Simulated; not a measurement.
# RbCl: a single-point run

Aim: a sound single-point run of RbCl. The structure is shown as the input types it.

Method: DFT, PBEsol, all-electron LAPW, scalar-relativistic; levels and slopes on a fine mesh, independent-particle optical spectra.

## (1) The starting structure

The structure is cubic, space group Pm-3m (No. 221). The conventional cell has a = 3.886 Å, b = 3.886 Å, c = 3.886 Å, α = 90.00°, β = 90.00°, γ = 90.00°. Rb (site symmetry m-3m) is surrounded by 8 Cl at 3.37 Å. Around Cl (site symmetry m-3m) lie 8 Rb at 3.37 Å.

As a file:

```
Rb Cl
1.0
     3.88639    0.00000    0.00000
     0.00000    3.88639    0.00000
     0.00000    0.00000    3.88639
Rb Cl
1 1
Cartesian
  0.0000 0.0000 0.0000
  1.9432 1.9432 1.9432
```

## (2) Running it

input.yaml reads:

```yaml
crystal:
  lattice:
    - [3.88638834955, 0.0, 0.0]
    - [0.0, 3.88638834955, 0.0]
    - [0.0, 0.0, 3.88638834955]
  atoms:
    - { symbol: Rb, position: [0.0, 0.0, 0.0] }
    - { symbol: Cl, position: [0.5, 0.5, 0.5] }
kpoints:
  mp_grid: { grid: [6, 5, 7] }
scf:
  occupations: { method: fixed }
  max_iter: 75
hamiltonian:
  xc: pbesol
  pseudopotentials: { kind: all_electron, lapw: { basis_error: 0.001 } }
output:
  forces: true
  stress: true
  eigenvalues: true
  eigenstates:
    nscf_kmesh: { grid: [10, 10, 10] }
    de_dk: true
    e_range: [-9, 14.94170888041]
  optics:
    e_range: [0, 20]
    de: 0.2
    sigma: 0.2
    bands: { spectra_wanted_up_to: 20 }
    nscf_kmesh: { grid: [10, 10, 10] }
checkpoint:
  write: ck
  write_wavefunctions: false
```

Started as:

```console
$ dft run input.yaml --threads 1 --pin off --max-ram 3072MiB --backend cpu --events-out ev --progress --plain --runs-dir out
```

Q: Will this input give a usable result? If not, why, and what should change?

This run ends as converged, with warnings (symmetry narrowed by mesh). Its log warns: «crystal.symmetry: narrowed to the stabiliser of the k-point mesh — unitary ops 48 → 8; excluded 40 operations that carry a point of the 6×5×7 mesh (shift [0, 0 ...»

The suspect setting: kpoints.mp_grid.grid is [6, 5, 7]. What could go wrong: uneven k-mesh. It still converged here, which does not make the setting sound.

Run again and compare: set kpoints.mp_grid.grid to [6, 6, 6].

Timing: of two timed runs behind this (inputs of 2 atoms), the shorter took 20 s of wall time and the longer 68 s, on one thread of Intel Xeon 6975P-C (Granite Rapids). Of these: PBEsol band structure, 20 s. The hosts were shared with other jobs. The program was a development build.
